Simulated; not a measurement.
Wanted: the native input for a run.

```
Task                : band structure
Functional          : r2SCAN
Potentials or basis : all-electron LAPW, scalar-relativistic
Cutoff              : 227 eV (chosen from the basis error)
Basis error allowed : 0.002 eV/atom
k mesh              : 9 × 9 × 9
Occupations         : fermi-dirac, width 0.05 eV
Spin                : no spin polarisation
```

Hf3Ge:

```
Hf Ge
1.0
    -2.09397    2.09397    4.63807
     2.09397   -2.09397    4.63807
     2.09397    2.09397   -4.63807
Hf Ge
3 1
Direct
  0.50000 0.50000 0.00000
  0.25000 0.75000 0.50000
  0.75000 0.25000 0.50000
  0.00000 0.00000 0.00000
```

The cell comes from a database or a generator and needn't be the stable form of this composition.

These files were run (other wordings do the same):

input.yaml

```yaml
crystal:
  lattice:
    - [-2.093974, 2.093974, 4.63807]
    - [2.093974, -2.093974, 4.63807]
    - [2.093974, 2.093974, -4.63807]
  atoms:
    - { symbol: Hf, position: [0.5, 0.5, 0.0] }
    - { symbol: Hf, position: [0.25, 0.75, 0.5] }
    - { symbol: Hf, position: [0.75, 0.25, 0.5] }
    - { symbol: Ge, position: [0.0, 0.0, 0.0] }
kpoints:
  mp_grid: { grid: [9, 9, 9] }
  band_path:
    path:
      - [0.0, 0.0, 0.0]
      - [0.0, 0.0, 0.5]
      - [-0.1019149689, 0.1019149689, 0.5]
      - [-0.3009574845, 0.3009574845, 0.3009574845]
      - [0.0, 0.0, 0.0]
      - [0.5, 0.5, -0.5]
      - [0.3009574845, 0.6990425155, -0.3009574845]
      - [0.0, 0.5, 0.0]
    npoints: 10
scf:
  occupations: { method: fermi_dirac, width: 0.05 }
hamiltonian:
  xc: r2scan
  pseudopotentials: { kind: all_electron, lapw: { basis_error: 0.002 } }
output:
  forces: true
  stress: true
  eigenvalues: true
```

Potentials or basis: all-electron LAPW, scalar-relativistic.

Launch:

```sh
$ dft run input.yaml --threads 2 --pin off --max-ram 8192MiB --backend cpu --events-out ev --progress --plain --runs-dir out
```

Results of the run:

```
Pressure                : -1.7 GPa
Band gap along the path : none (metal or under the smearing width)
```

Caveat: spin-orbit coupling is left out, which moves the levels of the heavy elements.

Wall time 100 s on 2 threads of Arm Neoverse V2, on a shared host, peak memory 1.1 GiB.
